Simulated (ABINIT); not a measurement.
# YbSi2 (P6/mmm) in ABINIT: reference runs

Reference runs on YbSi2: the cell as given.

Everything below comes from runs of ABINIT 10.8.3 (patched build). Logs are shortened: lines on timing, memory, paths and dates and some standing lists are left out, and cuts for length are marked. The log counts tension as positive stress, the text compression.

**1. The crystal as given**

The structure is hexagonal, space group P6/mmm (No. 191). Conventional cell: a = 3.771 Å, b = 3.771 Å, c = 4.098 Å, α = 90.00°, β = 90.00°, γ = 120.00°. Yb (site symmetry 6/mmm) has 12 Si at 2.99 Å as nearest neighbours. Si (site symmetry -6m2) is surrounded by 3 Si at 2.18 Å.

**2. Single point, PBE, collinear spin, ferromagnetic start**

The input, run.abi:

```
# Pseudopotentials
pp_dirpath "./"
pseudos "Yb.GGA_PBE-JTH.xml, Si.GGA_PBE-JTH.xml"

# Structure
structure "poscar:POSCAR"
natom 3

# Plane-wave basis
ecut 20.0
pawecutdg 40.0

# k points
kptopt 1
ngkpt 8 8 7
nshiftk 1
shiftk 0.0 0.0 0.0

# Exchange and correlation
ixc 11

# Bands and occupations
nband 24
occopt 3
tsmear 0.05 eV

# Spin
nsppol 2
spinat
     0.0000000000     0.0000000000     1.0000000000
     0.0000000000     0.0000000000     0.0000000000
     0.0000000000     0.0000000000     0.0000000000

# SCF cycle
nstep 100
tolvrs 1.0e-9

# Output
iomode 3
prtwf 0
prtden 0
prteig 0
prtebands 0
```

The input, POSCAR:

```
YbSi2
1.0
    3.7710000000      0.0000000000      0.0000000000
   -1.8855000000      3.2657817977      0.0000000000
    0.0000000000      0.0000000000      4.0980000000
Yb Si
1 2
Direct
    0.0000000000      0.0000000000      0.0000000000  Yb
    0.6666666667      0.3333333333      0.5000000000  Si
    0.3333333333      0.6666666667      0.5000000000  Si
```

Potentials or basis: JTH PAW PBE v2.0.

Started as:

```sh
> abinit run.abi > log 2>&1
```

run.abo:

```text
.Version 10.8.3 of ABINIT
 Symmetries : space group P6/m m m (#191); Bravais hP (primitive hexag.)
================================================================================
 Values of the parameters that define the memory need of the present run
     intxc =       0    ionmov =       0      iscf =      17    lmnmax =      32
     lnmax =       8     mgfft =      32  mpssoang =       4    mqgrid =    3001
     natom =       3  nloc_mem =       2    nspden =       2   nspinor =       1
    nsppol =       2      nsym =      24    n1xccc =       1    ntypat =       2
    occopt =       3   xclevel =       2
       mpw =        1472          nfft =       28800          nkpt =          40
 PAW method is used; the additional fine FFT grid is defined by:
   mgfftf=        48    nfftf =     97200
================================================================================
================================================================================

--------------------------------------------------------------------------------
------------- Echo of variables that govern the present computation ------------
--------------------------------------------------------------------------------
 -outvars: echo values of preprocessed input variables --------
            acell      1.0000000000E+00  1.0000000000E+00  1.0000000000E+00 Bohr
              amu      1.73040000E+02  2.80855000E+01
             ecut      2.00000000E+01 Hartree
              ixc          11
         kptrlatt        8    0    0      0    8    0      0    0    7
          kptrlen      5.42086836E+01
            natom           3
            nband          24
            ngfft          30      30      32
          ngfftdg          45      45      48
             nkpt          40
           nspden           2
           nsppol           2
            nstep         100
             nsym          24
           ntypat           2
           occopt           3
        pawecutdg      4.00000000E+01 Hartree
         pawxcdev           0
           prtden           0
        prtebands           0
           prteig           0
            prtwf           0
            rprim      7.1261572208E+00  0.0000000000E+00  0.0000000000E+00
                      -3.5630786104E+00  6.1714331846E+00  0.0000000000E+00
                       0.0000000000E+00  0.0000000000E+00  7.7440976640E+00
          spgroup         191
           spinat      0.0000000000E+00  0.0000000000E+00  1.0000000000E+00
                       0.0000000000E+00  0.0000000000E+00  0.0000000000E+00
                       0.0000000000E+00  0.0000000000E+00  0.0000000000E+00
           tolvrs      1.00000000E-09
           tsmear      1.83746611E-03 Hartree
            typat      1  2  2
           useylm           1
           xangst      0.0000000000E+00  0.0000000000E+00  0.0000000000E+00
                       1.8855000000E+00  1.0885939326E+00  2.0490000000E+00
                      -9.6772804182E-17  2.1771878651E+00  2.0490000000E+00
            xcart      0.0000000000E+00  0.0000000000E+00  0.0000000000E+00
                       3.5630786104E+00  2.0571443949E+00  3.8720488320E+00
                      -1.8287409634E-16  4.1142887898E+00  3.8720488320E+00
             xred      0.0000000000E+00  0.0000000000E+00  0.0000000000E+00
                       6.6666666667E-01  3.3333333333E-01  5.0000000000E-01
                       3.3333333333E-01  6.6666666667E-01  5.0000000000E-01
            znucl       70.00000   14.00000

================================================================================

 chkinp: Checking input parameters for consistency.

================================================================================
== DATASET  1 ==================================================================

--- !DatasetInfo
iteration_state: {dtset: 1, }
dimensions: {natom: 3, nkpt: 40, mband: 24, nsppol: 2, nspinor: 1, nspden: 2, mpw: 1472, }
cutoff_energies: {ecut:  20.0, pawecutdg:  40.0, }
electrons: {nelect:   3.20000000E+01, charge:   0.00000000E+00, occopt:   3.00000000E+00, tsmear:   1.83746611E-03, }
meta: {optdriver: 0, ionmov: 0, optcell: 0, iscf: 17, paral_kgb: 0, }
...

 Exchange-correlation functional for the present dataset will be:
  GGA: Perdew-Burke-Ernzerhof functional - ixc=11
  J.P.Perdew, K.Burke, M.Ernzerhof, PRL 77, 3865 (1996)

 Real(R)+Recip(G) space primitive vectors, cartesian coordinates (Bohr,Bohr^-1):
 R(1)=  7.1261572  0.0000000  0.0000000  G(1)=  0.1403281  0.0810185  0.0000000
 R(2)= -3.5630786  6.1714332  0.0000000  G(2)=  0.0000000  0.1620369  0.0000000
 R(3)=  0.0000000  0.0000000  7.7440977  G(3)=  0.0000000  0.0000000  0.1291306
 Unit cell volume ucvol=  3.4057460E+02 bohr^3
 Angles (23,13,12)=  9.00000000E+01  9.00000000E+01  1.20000000E+02 degrees

 Coarse grid specifications (used for wave-functions):

 getcut: wavevector=  0.0000  0.0000  0.0000  ngfft=  30  30  32
         ecut(hartree)=     20.000   => boxcut(ratio)=   2.05258

 Fine grid specifications (used for densities):

 getcut: wavevector=  0.0000  0.0000  0.0000  ngfft=  45  45  48
         ecut(hartree)=     40.000   => boxcut(ratio)=   2.16871

--- Pseudopotential description ------------------------------------------------
[... 100 lines left out ...]
fermie    :   2.68076419E-01
cartesian_stress_tensor: # hartree/bohr^3
- [ -7.85870219E-04,   0.00000000E+00,   0.00000000E+00, ]
- [  0.00000000E+00,  -7.85870220E-04,   0.00000000E+00, ]
- [  0.00000000E+00,   0.00000000E+00,  -4.56677677E-05, ]
pressure_GPa:   1.5862E+01
xred      :
- [  0.0000E+00,   0.0000E+00,   0.0000E+00, Yb]
- [  6.6667E-01,   3.3333E-01,   5.0000E-01, Si]
- [  3.3333E-01,   6.6667E-01,   5.0000E-01, Si]
cartesian_forces: # hartree/bohr
- [ -6.29756249E-30,  -3.63589940E-30,  -0.00000000E+00, ]
- [ -2.51902499E-29,  -5.81743903E-29,  -0.00000000E+00, ]
- [  3.14878124E-29,   6.18102897E-29,  -0.00000000E+00, ]
force_length_stats: {min:   7.27179879E-30, max:   6.93685393E-29, mean:   4.66781368E-29, }
...

 Integrated electronic and magnetization densities in atomic spheres:
 ------------------------------------------------------------------------------------------------------------
 Radius=ratsph(iatom), smearing ratsm=  0.0000. Diff(up-dn)=approximate z local magnetic moment.
    Atom    Radius    up_density   dn_density  Total(up+dn)  Diff(up-dn)
    1 Yb   2.50225    10.979685    10.979685     21.959371    -0.000000
    2 Si   1.90945     0.835000     0.835000      1.670000    -0.000000
    3 Si   1.90945     0.835000     0.835000      1.670000    -0.000000
 ------------------------------------------------------------------------------------------------------------
  Sum:                12.649685    12.649686     25.299371    -0.000000
 Total magnetization (from the atomic spheres):               -0.000000
 Total magnetization (exact up - dn):                         -0.000000

================================================================================

 ----iterations are completed or convergence reached----

 Mean square residual over all n,k,spin=   16.594E-08; max=  13.536E-05
 reduced coordinates (array xred) for    3 atoms
       0.000000000000      0.000000000000      0.000000000000
       0.666666666667      0.333333333333      0.500000000000
       0.333333333333      0.666666666667      0.500000000000
 rms dE/dt=  1.6181E-28; max dE/dt=  2.6926E-28; dE/dt below (all hartree)
    1       0.000000000000      0.000000000000      0.000000000000
    2       0.000000000000      0.000000000000      0.000000000000
    3      -0.000000000000     -0.000000000000      0.000000000000

 cartesian coordinates (angstrom) at end:
    1      0.00000000000000     0.00000000000000     0.00000000000000
    2      1.88550000000000     1.08859393256667     2.04900000000000
    3     -0.00000000000000     2.17718786513333     2.04900000000000

 cartesian forces (hartree/bohr) at end:
    1     -0.00000000000000    -0.00000000000000    -0.00000000000000
    2     -0.00000000000000    -0.00000000000000    -0.00000000000000
    3      0.00000000000000     0.00000000000000    -0.00000000000000
 frms,max,avg= 3.1417762E-29 6.1810290E-29   0.000E+00  0.000E+00  0.000E+00 h/b

 cartesian forces (eV/Angstrom) at end:
    1     -0.00000000000000    -0.00000000000000    -0.00000000000000
    2     -0.00000000000000    -0.00000000000000    -0.00000000000000
    3      0.00000000000000     0.00000000000000    -0.00000000000000
 frms,max,avg= 1.6155663E-27 3.1784129E-27   0.000E+00  0.000E+00  0.000E+00 e/A
 length scales=  1.000000000000  1.000000000000  1.000000000000 bohr
              =  0.529177210544  0.529177210544  0.529177210544 angstroms
 Fermi (or HOMO) energy (hartree) =   0.26808   Average Vxc (hartree)=  -0.40627
 Magnetization (Bohr magneton)=  4.17182894E-07
 Total spin up =  1.59999998E+01   Total spin down =  1.60000002E+01
 Eigenvalues (hartree) for nkpt=  40  k points, SPIN UP:
 kpt#   1, nband= 24, wtk=  0.00223, kpt=  0.0000  0.0000  0.0000 (reduced coord)
  -1.63380   -0.61955   -0.60966   -0.60966   -0.22175    0.14802    0.14802    0.14950
   0.20550    0.23333    0.23481    0.23481    0.23947    0.23947    0.24738    0.24842
   0.30713    0.33047    0.33047    0.41332    0.41332    0.43836    0.44188    0.44188
      occupation numbers for kpt#   1
   1.00000    1.00000    1.00000    1.00000    1.00000    1.00000    1.00000    1.00000
   1.00000    1.00000    1.00000    1.00000    1.00000    1.00000    0.99999    0.99998
   0.00000    0.00000    0.00000    0.00000    0.00000    0.00000    0.00000    0.00000
 prteigrs : prtvol=0 or 1, do not print more k-points.

 Eigenvalues (hartree) for nkpt=  40  k points, SPIN DOWN:
 kpt#   1, nband= 24, wtk=  0.00223, kpt=  0.0000  0.0000  0.0000 (reduced coord)
  -1.63380   -0.61955   -0.60966   -0.60966   -0.22175    0.14802    0.14802    0.14950
   0.20550    0.23333    0.23481    0.23481    0.23947    0.23947    0.24738    0.24842
   0.30713    0.33047    0.33047    0.41332    0.41332    0.43836    0.44188    0.44188
      occupation numbers for kpt#   1
   1.00000    1.00000    1.00000    1.00000    1.00000    1.00000    1.00000    1.00000
   1.00000    1.00000    1.00000    1.00000    1.00000    1.00000    0.99999    0.99998
   0.00000    0.00000    0.00000    0.00000    0.00000    0.00000    0.00000    0.00000
 prteigrs : prtvol=0 or 1, do not print more k-points.

--- !EnergyTerms
iteration_state     : {dtset: 1, }
comment             : Components of total free energy in Hartree
kinetic             :  1.42711189433974E+01
hartree             :  7.02869646877949E+01
xc                  : -9.71193341213098E+00
Ewald energy        : -1.44682069736255E+02
psp_core            :  9.79945925343446E+00
local_psp           : -1.46533027221395E+02
PAW spherical_terms : -4.92976183942168E+01
internal            : -2.55867105879371E+02
'-kT*entropy'       : -3.23919794711559E-04
total_energy        : -2.55867429799166E+02
total_energy_eV     : -6.96250746003153E+03
...

--- !EnergyTermsDC
iteration_state     : {dtset: 1, }
comment             : '"Double-counting" decomposition of free energy'
band_energy         : -3.01778603003862E+00
Ewald energy        : -1.44682069736255E+02
psp_core            :  9.79945925343446E+00
xc_dc               : -7.01611477398935E+01
PAW spherical_terms : -4.78055700861943E+01
internal            : -2.55867114338947E+02
'-kT*entropy'       : -3.23919794711559E-04
total_energy_dc     : -2.55867438258742E+02
total_energy_dc_eV  : -6.96250769022832E+03
...

--- !EnergyTermsWithPAWCore
iteration_state     : {dtset: 1, }
comment             : 'Components of total free energy, including PAW core contributions'
Total energy        : -1.46399630434692E+04
Total energy DC     : -1.46399630519288E+04
Total energy (eV)   : -3.98373689002729E+05
Total energy DC (eV): -3.98373689232926E+05
...

 Cartesian components of stress tensor (hartree/bohr^3)
  sigma(1 1)= -7.85870219E-04  sigma(3 2)=  0.00000000E+00
  sigma(2 2)= -7.85870220E-04  sigma(3 1)=  0.00000000E+00
  sigma(3 3)= -4.56677677E-05  sigma(2 1)=  0.00000000E+00

-Cartesian components of stress tensor (GPa)         [Pressure=  1.5862E+01 GPa]
- sigma(1 1)= -2.31211001E+01  sigma(3 2)=  0.00000000E+00
- sigma(2 2)= -2.31211001E+01  sigma(3 1)=  0.00000000E+00
- sigma(3 3)= -1.34359211E+00  sigma(2 1)=  0.00000000E+00

== END DATASET(S) ==============================================================
================================================================================

 -outvars: echo values of variables after computation  --------
            acell      1.0000000000E+00  1.0000000000E+00  1.0000000000E+00 Bohr
           etotal     -2.5586743826E+02
            fcart     -6.2975624864E-30 -3.6358993967E-30 -0.0000000000E+00
                      -2.5190249946E-29 -5.8174390348E-29 -0.0000000000E+00
                       3.1487812432E-29  6.1810289744E-29 -0.0000000000E+00
            rprim      7.1261572208E+00  0.0000000000E+00  0.0000000000E+00
                      -3.5630786104E+00  6.1714331846E+00  0.0000000000E+00
                       0.0000000000E+00  0.0000000000E+00  7.7440976640E+00
           strten     -7.8587021903E-04 -7.8587021952E-04 -4.5667767750E-05
                       0.0000000000E+00  0.0000000000E+00  0.0000000000E+00
           xangst      0.0000000000E+00  0.0000000000E+00  0.0000000000E+00
                       1.8855000000E+00  1.0885939326E+00  2.0490000000E+00
                      -9.6772804182E-17  2.1771878651E+00  2.0490000000E+00
             xred      0.0000000000E+00  0.0000000000E+00  0.0000000000E+00
                       6.6666666667E-01  3.3333333333E-01  5.0000000000E-01
                       3.3333333333E-01  6.6666666667E-01  5.0000000000E-01
 Calculation completed.
```

It took 5.4 min on 1 thread of Arm Neoverse V2, shared host; peak memory 0.23 GiB.

Results:

```yaml
Free_energy: -6962.5077 eV
Pressure: 15.9 GPa
Band_gap_on_the_k_mesh: none (metal or under the smearing width)
Net_moment: 0.00 μB per cell
Valence_electrons_inside_the_program's_atomic_spheres: Yb 21.96; Si 1.67
```

Levels at points of the mesh, in eV from the Fermi level:
Spin up:
| k point | band 12 | band 13 | band 14 | band 15 | band 16 | band 17 | band 18 | band 19 | band 20 | band 21 |
| --- | --- | --- | --- | --- | --- | --- | --- | --- | --- | --- |
| (0.00, 0.00, 0.00) | -0.91 | -0.78 | -0.78 | -0.56 | -0.53 | 1.06 | 1.70 | 1.70 | 3.95 | 3.95 |
| (0.50, 0.00, 0.00) | -0.70 | -0.70 | -0.68 | -0.58 | -0.53 | 1.00 | 2.21 | 2.60 | 3.46 | 5.37 |
Spin down:
| k point | band 12 | band 13 | band 14 | band 15 | band 16 | band 17 | band 18 | band 19 | band 20 | band 21 |
| --- | --- | --- | --- | --- | --- | --- | --- | --- | --- | --- |
| (0.00, 0.00, 0.00) | -0.91 | -0.78 | -0.78 | -0.56 | -0.53 | 1.06 | 1.70 | 1.70 | 3.95 | 3.95 |
| (0.50, 0.00, 0.00) | -0.70 | -0.70 | -0.68 | -0.58 | -0.53 | 1.00 | 2.21 | 2.60 | 3.46 | 5.37 |

Caveat: small starting moments can end in a higher magnetic state in this program; so large a pressure means that the cell lies far from this level's equilibrium, or that cutoff or potentials fall short; spin-orbit coupling is left out, which moves the levels of the heavy elements; without U or exact exchange the f levels are misplaced, which can close gaps and shift moments and volumes.
